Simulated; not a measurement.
## How Au₂S stores the work of compression

These are results of DFT r2SCAN, scalar-relativistic, plane waves, PAW, not measurements. (500 eV cutoff, 6×6×6 k-mesh, Gaussian smearing of 0.02 eV, no spin polarisation)

The relaxed crystal:

```xyz
6
Lattice="5.2782 0.0000 0.0000 0.0000 5.2782 0.0000 0.0000 0.0000 5.2782" Properties=species:S:1:pos:R:3 pbc="T T T"
S     0.0000    0.0000    0.0000
S     2.6391    2.6391    2.6391
Au    1.3195    1.3195    1.3195
Au    1.3195    3.9586    3.9586
Au    3.9586    3.9586    1.3195
Au    3.9586    1.3195    3.9586
```

Cell and atoms were relaxed at each target pressure within the start's symmetry (Pn-3m), at zero temperature; other phases can be more stable under pressure. H = E + PV with P the target; E is the free energy at the smearing used, whose derivative the pressure is, per atom and counted from zero pressure.

Spin-orbit coupling is left out, which matters for the bands and energies of heavy elements.

| P (GPa) | V (Å³/atom) | E − E0 (meV) | H − H0 (meV) |
| --- | --- | --- | --- |
| 0 | 24.508 | 0.0 | 0.0 |
| 2 | 23.923 | 3.6 | 302.2 |
| 5 | 23.196 | 19.3 | 743.1 |
| 10 | 22.199 | 65.2 | 1450.7 |
| 20 | 20.744 | 198.6 | 2788.1 |
| 40 | 18.847 | 544.2 | 5249.6 |

Q: Thermodynamics gives dH/dP = V along a relaxed path. Integrate V over P by the trapezoid rule and compare with the computed enthalpies.

A: With 1 eV/Å³ = 160.22 GPa, each step adds the mean volume times ΔP / 160.22:
| P (GPa) | ∫V dP (meV) | H − H0 (meV) | difference (meV) |
| --- | --- | --- | --- |
| 2 | 302.3 | 302.2 | 0.0 |
| 5 | 743.4 | 743.1 | 0.3 |
| 10 | 1451.8 | 1450.7 | 1.0 |
| 20 | 2791.9 | 2788.1 | 3.8 |
| 40 | 5263.0 | 5249.6 | 13.4 |

V(P) curves upward, so the trapezoid rule runs high; integrating a smooth curve through the same points (P as a polynomial of degree 4 in ln V) puts that excess at about 13.2 meV at 40 GPa, against the 13.4 meV found.

Q: At 40 GPa, how much of the enthalpy change is stored energy and how much is the PV term?

A: E rises by 544 meV/atom and PV is 40 × 18.847 / 160.22 = 4705 meV/atom, so PV makes 90 % of ΔH. So between rival structures at high pressure a small difference in volume can outweigh the difference in energy: 1 % of this volume is worth 47.1 meV/atom at this pressure.

Q: What bulk modulus do the lowest pressures give?

A: From the pressures that the runs reached, -1.95 GPa (25.170 Å³) and 2.02 GPa (23.923 Å³), B = −ΔP/Δln V = 3.97 / 0.0508 = 78 GPa, a mean over that range.

Q: The gap is 2.356 eV at -1.95 GPa and 2.325 eV at 2.02 GPa. What pressure coefficient and volume deformation potential follow?

A: dE_g/dP = -7.9 meV/GPa, and a_V = dE_g/d ln V = −B dE_g/dP = 0.62 eV. A gap that closes or barely moves under pressure is usual where the conduction edge lies away from the zone centre, has d character, or where the bands broaden faster than they shift. If the edges move to other points of the zone within the range, this is a mean of two slopes. Gaps are generalised Kohn–Sham gaps over the whole zone.

Timing: 13 of the runs behind this (inputs of 6 atoms) needed 29 to 79 s of wall time each (median 50 s), on one thread of Intel Xeon at 2.7 GHz. Among them: r2SCAN cell relaxation, 64 s. Launch command: `dft run input.yaml --threads 1 --pin off --max-ram 2560MiB --backend cpu --events-out ev --progress --plain --runs-dir out`. The hosts were shared, and the program was a development build.
